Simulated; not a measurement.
# NiTe: energy from the work of forces and stress

```xyz
4
Lattice="3.9570 0.0000 0.0000 -1.9785 3.4269 0.0000 0.0000 0.0000 5.3540" Properties=species:S:1:pos:R:3 pbc="T T T"
Ni    0.0000    0.0000    0.0000
Ni    0.0000    0.0000    2.6770
Te    0.0000    2.2846    1.3385
Te    1.9785    1.1423    4.0155
```

Method: DFT r2SCAN, scalar-relativistic, plane waves, PAW.

Plane waves to 500 eV, a k mesh through Γ of 12×12×8 on the computed 4-atom cell and Gaussian smearing (0.10 eV); no spin polarisation.

At the start the stress (GPa, compression positive, xx yy zz yz xz xy) is 1.45 1.45 -0.43 0.00 0.00 0.00 and all forces are under 0.005 eV/Å. Each variant moves atoms by u and then strains the cell by ε, so an atom ends at (r + u)(1 + ε); shears are tensor components, each standing twice in ε. The starting volume is 72.60 Å³.

Variant 1: strain (xx yy zz yz xz xy, %) 0.12 0.12 -5.88 0.00 0.00 0.00. There the stress is 6.38 6.38 10.38 0.00 0.00 0.00 GPa.

Variant 2: strain (xx yy zz yz xz xy, %) -4.67 -4.67 4.33 0.00 0.00 0.00. There the stress is 12.23 12.23 2.11 0.00 0.00 0.00 GPa.

Variant 3: strain (xx yy zz yz xz xy, %) 3.89 3.89 0.89 0.00 0.00 0.00, moves (Å) Ni1 (0.000, 0.000, -0.042); Ni2 (0.000, 0.000, 0.042). There the stress is -7.48 -7.48 -5.69 0.00 0.00 0.00 GPa and the forces (eV/Å) are Ni1 (0.00, 0.00, 0.24); Ni2 (0.00, 0.00, -0.24); Te3 (0.00, 0.00, 0.00); Te4 (0.00, 0.00, 0.00).

Variant 4: strain (xx yy zz yz xz xy, %) 1.02 1.02 4.02 0.00 0.00 0.00. There the stress is -3.53 -3.53 -6.54 0.00 0.00 0.00 GPa.

Task: Estimate each change of free energy from forces and stresses by the trapezoid rule along the path (r + tu)(1 + tε), t from 0 to 1, and compare with the computed change.

Result: The derivative of the energy along the path is −F·u(1 + tε) for the atoms and −V σ(1 + tε)⁻¹ : ε for the cell, with F, σ and V taken at t (σ positive in compression; 1 eV/Å³ = 160.2 GPa). Averaging t = 0 and t = 1 gives, in meV per atom:
| variant | work on atoms | work on cell | sum | computed |
| --- | --- | --- | --- | --- |
| 1 | 0.0 | 32.3 | 32.3 | 29.5 |
| 2 | 0.0 | 68.3 | 68.3 | 67.6 |
| 3 | 2.5 | 31.4 | 34.0 | 37.0 |
| 4 | 0.0 | 18.8 | 18.8 | 19.8 |

The rule is exact for a quadratic energy surface and overshoots a term ct³ by c/2, so the difference between the last two columns measures the net anharmonic part along the path (terms of opposite sign can cancel, and the finite basis adds a little): 1 to 10 % here.

 Spin polarisation was left out, and a magnetic state may lie lower.

Timing: 5 timed runs behind this (r2SCAN single point; inputs of 4 atoms) took 36 to 64 s of wall time each (median 44 s), on one thread (processor not recorded). Launch command: `dft run input.yaml --threads 1 --pin off --max-ram 2560MiB --backend cpu --events-out ev --progress --plain --runs-dir out`. The program was a development build.
